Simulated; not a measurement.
Runs of the program on ZrH2. It takes space group Fm-3m (No. 225, cubic). Conventional cell: a = 4.818 Å, b = 4.818 Å, c = 4.818 Å, α = 90.00°, β = 90.00°, γ = 90.00°. Around Zr (site symmetry m-3m) lie 8 H at 2.09 Å. H (site symmetry -43m) has 4 Zr at 2.09 Å as nearest neighbours. The cell is a database's computed one.

```csv
task,level,cutoff (eV),basis error allowed,pressure (GPa)
single point,PBEsol,246,0.001 eV/atom,-4.6
band structure,PBEsol,225,0.002 eV/atom,-4.6
band structure,r2SCAN,226,0.002 eV/atom,(a)
band structure,LDA,223,0.002 eV/atom,-7.0
```

Alike in all rows: potentials or basis all-electron LAPW, scalar-relativistic; no spin polarisation; cell as given; k mesh 10 × 10 × 10; smearing fermi-dirac 0.05 eV.

Problem. Estimate the missing entries.

Solution. (a) -1.6.

Not every run made on this cell is shown here.

Cost: 4 timed runs behind this (inputs of 3 atoms) took 3.1 to 4 s of wall time each, on 2 threads of Arm Neoverse V2 or Intel Xeon Platinum 8488C (Sapphire Rapids). The hosts were shared with other jobs. The program was a development build.
